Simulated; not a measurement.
Input and command of a calculation (plane waves; scalar-relativistic PAW potentials unless the input names others):

```yaml
crystal:
  lattice:
    - [4.5296471825, 0.0, 0.0]
    - [0.0, 4.5296471825, 0.0]
    - [0.0, 0.0, 3.9164761479]
  atoms:
    - { symbol: Pd, position: [0.0, 0.0, 0.0] }
    - { symbol: Pd, position: [0.5, 0.5, 0.5] }
    - { symbol: F, position: [0.3044914945, 0.3044914945, 0.0] }
    - { symbol: F, position: [0.1955085055, 0.8044914945, 0.5] }
    - { symbol: F, position: [0.6955085055, 0.6955085055, 0.0] }
    - { symbol: F, position: [0.8044914945, 0.1955085055, 0.5] }
basis:
  ecutwfc: 420
kpoints:
  mp_grid: { grid: [0, 12, 16] }
hamiltonian:
  xc: pbesol
scf:
  occupations: { method: gaussian, width: 0.15 }
  max_iter: 100
output:
  forces: true
  eigenvalues: true
  stress: true
```

```bash
dft run input.yaml --threads 1 --pin off --max-ram 2560MiB --backend cpu --events-out ev --progress --plain --runs-dir out
```

Question: What will the program do with this input?

Answer: The program refuses it, because of a mesh with a zero (kpoints.mp_grid.grid: [12, 12, 16] → [0, 12, 16]). With the sound run's settings it is accepted.

Abridged log:
```
Error: invalid value for `kpoints.mp_grid.grid`: each dimension must be in 1..=255
```